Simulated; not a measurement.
SiO2:

```
Si O
1.0
     4.91656    0.00000    0.00000
    -2.45828    4.25786    0.00000
     0.00000    0.00000    5.43163
Si O
3 6
Direct
  0.46880 0.00000 0.66667
  0.53120 0.53120 0.00000
  0.00000 0.46880 0.33333
  0.73144 0.14454 0.45218
  0.85546 0.58690 0.11885
  0.41310 0.26856 0.78551
  0.26856 0.41310 0.21449
  0.58690 0.85546 0.88115
  0.14454 0.73144 0.54782
```

The cell comes from a database or a generator and needn't be the stable form of this composition.

| Quantity | Value |
| --- | --- |
| Program | unnamed code |
| Task | relaxation of cell and atoms |
| Functional | PBE |
| Potentials or basis | built-in PAW |
| Cutoff | 420 eV (not typed: the program's choice for these potentials) |
| k mesh | 6 × 6 × 5 |
| Occupations | fermi-dirac, width 0.05 eV |
| Spin | no spin polarisation |

At the start: volume 12.63 Å³/atom.

Q: Where does the relaxation end?

A: It ends after 10 steps and the volume is 13.36 Å³/atom (+5.7 %); space group P3_221 (No. 154, to 0.05 Å).

The path:
```tsv
step	energy change (eV)	largest force (eV/Å)	volume (Å³)
1	0.0000	0.2841	113.71
2	-0.0352	0.1413	115.51
3	-0.0440	0.0398	117.53
4	-0.0438	0.0397	118.41
5	-0.0428	0.0178	118.94
6	-0.0429	0.0011	118.95
7	-0.0685	0.0009	118.95
8	-0.0664	0.0048	119.89
9	-0.0653	0.0010	120.22
10	-0.0701	0.0011	120.22
```

Final structure:
```
CELL_PARAMETERS angstrom
5.01973 0.00000 0.00000
-2.50987 4.34722 0.00000
0.00000 0.00000 5.50905
ATOMIC_POSITIONS crystal
Si 0.47645 0.00000 0.66667
Si 0.52355 0.52355 0.00000
Si 0.00000 0.47645 0.33333
O 0.74412 0.15858 0.46116
O 0.84142 0.58554 0.12783
O 0.41446 0.25588 0.79449
O 0.25588 0.41446 0.20551
O 0.58554 0.84142 0.87217
O 0.15858 0.74412 0.53884
```

Caveat: the plane-wave basis is chosen anew once the cell has moved, so the energies of steps on either side of that aren't comparable; the pressure holds a Pulay correction of +0.6 GPa for the finite cutoff.

Time and hardware: the PBE cell relaxation behind this (9 atoms in its input) took 25 s of wall time on 4 threads of Arm Neoverse V2, with a peak memory of 0.43 GiB. Launch command: `dft run input.yaml --threads 4 --pin off --max-ram 11264MiB --backend cpu --events-out ev --progress --plain --runs-dir out`. The host was shared, so the time is rough. The program was a development build.
